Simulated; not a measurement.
## Gd vacancy in Gd2In

All numbers are calculated (PBE, collinear spin, no spin-orbit coupling; PAW set soft_2, 420 eV, k-mesh 3×3×3), not measured.

The relaxed host crystal (no gap at this level of theory):

```
Gd In
1.0
     5.45354    0.00000    0.00000
    -2.72677    4.72290    0.00000
     0.00000    0.00000    6.80297
Gd In
4 2
Direct
  0.33333 0.66667 0.75000
  0.66667 0.33333 0.25000
  0.00000 0.00000 0.00000
  0.00000 0.00000 0.50000
  0.33333 0.66667 0.25000
  0.66667 0.33333 0.75000
```

Supercell of 18 atoms, rows of the matrix [[-1,0,-1],[1,1,-1],[0,-1,-1]] times the cell vectors; Gd vacancy at (0.333, 0.667, 0.750) in fractions of the cell above. Atoms are relaxed at the host's cell.

Distances from the empty Gd site (Å), by shell of the perfect crystal:

```csv
shell,perfect crystal,"relaxed, charge 0"
3 In,3.15,3.11
2 In,3.40,3.56
6 Gd,3.58,3.24
```

```
charge  moment of the cell (μB)  gap of the cell on the mesh (eV)
     0                    80.55                              0.00
```

At charge 0 the unpaired electrons sit on atoms with moments (μB): 11 Gd of 7.04 to 7.17.

Formation energy of the neutral defect: 1.49 eV, taking atoms from and to the elements' standard states (no corrections for gases), so it belongs to those chemical potentials alone.

Caveats: Gd without a U keeps its half-filled shell, but its 4f levels lie too near the Fermi level; open f or d shells may hold a state above the lowest; small supercell, so energies and levels can be off by tenths of an eV; the atoms kept the symmetry of the start, so a distorted state could lie lower.

The vacancy draws in its Gd neighbours far more than its In neighbours: the six Gd move from 3.58 to 3.24 Å, while the three nearest In barely shift and the other two retreat from 3.40 to 3.56 Å. This suggests that the Gd atoms relax into the freed volume and strengthen their bonds to the remaining lattice, with the two receding In atoms making room for them.

The local moments remain those of half-filled 4f shells, slightly enhanced by parallel 5d polarisation, so removing a Gd atom takes away its large spin without quenching those of its neighbours. With no gap, the conduction electrons screen the defect, and a ladder of charge states would have little meaning. The formation energy of 1.49 eV refers to Gd-rich conditions; a lower Gd chemical potential would make the vacancy cheaper.

The parallel alignment found here doesn't establish the magnetic ground state, since Gd2In is known to turn from ferromagnetic to antiferromagnetic order on cooling, and only one spin arrangement is reported.

Wall-clock times, where recorded: PBE single point (18 atoms), 16 s; PBE cell relaxation (6 atoms), 25 s; PBE relaxation (17 atoms), 1.7 min. They ran on 8 threads of Intel Xeon 6975P-C (Granite Rapids). Launch command: `dft run input.yaml --threads 8 --pin off --max-ram 14336MiB --backend cpu --events-out ev --progress --plain --runs-dir out`. Each time covers all that its run computed. The machines were shared, and the program was a development build.
